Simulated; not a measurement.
LaP:

```xyz
2
Lattice="0.0000 3.0125 3.0125 3.0125 0.0000 3.0125 3.0125 3.0125 0.0000" Properties=species:S:1:pos:R:3 pbc="T T T"
La    0.0000    0.0000    0.0000
P     3.0125    3.0125    3.0125
```

- Program: an electronic-structure code
- Task: relaxation of cell and atoms
- Functional: BLYP
- Potentials or basis: all-electron LAPW, scalar-relativistic
- Basis error allowed: 0.001 eV/atom
- k mesh: 8 × 8 × 8
- Occupations: fermi-dirac, width 0.05 eV
- Spin: no spin polarisation

At the start: volume 27.34 Å³/atom.

Question: Where does the relaxation end?

Answer: Over 3 steps the energy falls by 26.6 meV/atom and the volume is 29.18 Å³/atom (+6.7 %); space group Fm-3m (No. 225, to 0.05 Å).

Step by step:
```
step  energy change (eV)  largest force (eV/Å)  volume (Å³)
   1              0.0000                0.0000        54.68
   2             -0.0533                0.0000        58.36
   3             -0.0533                0.0000        58.36
```

Final structure:
```
La P
1.0
     0.00000    3.07871    3.07871
     3.07871    0.00000    3.07871
     3.07871    3.07871    0.00000
La P
1 1
Direct
  0.00000 0.00000 0.00000
  0.50000 0.50000 0.50000
```

Run time: the BLYP cell relaxation behind this (2 atoms in its input) needed 6.7 s of wall time on 2 threads of Arm Neoverse V2, with a peak memory of 0.27 GiB. The command was `dft run input.yaml --threads 2 --pin off --max-ram 6144MiB --backend cpu --events-out ev --progress --plain --runs-dir out`. The host was shared, so the time is rough. The program was a development build.
